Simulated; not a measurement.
This Ba2HfO4 structure is the end of a relaxation. The cell was found from a structure generator's guess, not taken from experiment.

Level of theory: DFT PBE, scalar-relativistic, plane waves, PAW. Cutoff 420 eV, Γ-centred mesh, Gaussian smearing, no spin polarisation.

```yaml
crystal:
  lattice:
    - [3.77310, 0.00000, 0.00000]
    - [-1.88655, 3.26760, 0.00000]
    - [0.00000, 0.00000, 10.50528]
  atoms:
    - { symbol: Ba, position: [0.00000, 0.00000, 0.22029] }
    - { symbol: Ba, position: [0.00000, 0.00000, 0.77971] }
    - { symbol: Hf, position: [0.00000, 0.00000, 0.50000] }
    - { symbol: O, position: [0.33333, 0.66667, 0.62343] }
    - { symbol: O, position: [0.66667, 0.33333, 0.62343] }
    - { symbol: O, position: [0.33333, 0.66667, 0.37657] }
    - { symbol: O, position: [0.66667, 0.33333, 0.37657] }
```

The zero of energy is the elements' standard structures at the same level (O₂ as a molecule); no fitted shifts are applied.

(1) What space group does it have?

(2) What is its formation energy per atom?

(3) Is it a metal?

Answers

(1) P6/mmm (No. 191). Conventional cell: a = 3.773 Å, c = 10.505 Å. Ba is surrounded by 6 O at 2.73 Å and 1 Hf at 2.94 Å; Hf has 12 O at 2.54 Å and 2 Ba at 2.94 Å; O is surrounded by 3 O at 2.18 Å, 3 Hf at 2.54 Å, 1 O at 2.59 Å and 3 Ba at 2.73 Å.

(2) −1.25 eV/atom.

(3) Yes, bands cross the Fermi level on the 12×12×4 mesh.

The last run used a 12×12×4 mesh (in the run's order of axes) for its 7-atom cell and Gaussian smearing of 0.10 eV. These runs have no spin–orbit coupling, which can matter for Hf. A structure relaxed within its symmetry needn't be a true minimum. Another cell of Ba2HfO4 relaxed alike, in I4/mmm (a Materials Project cell), lies 1.87 eV/atom lower, so this cell isn't the stable form at this level.

Wall time of the runs with 7 atoms in the input, where recorded: PBE single point, 6 s; PBE cell relaxation (3 runs), 26 s to 2.1 min each. They ran on one thread of Intel Xeon Platinum 8488C (Sapphire Rapids). Launch command: `dft run input.yaml --threads 1 --pin off --max-ram 2560MiB --backend cpu --events-out ev --progress --plain --runs-dir out`. Each time covers all that its run computed. The hosts were shared, so the times are rough. The program was a development build.
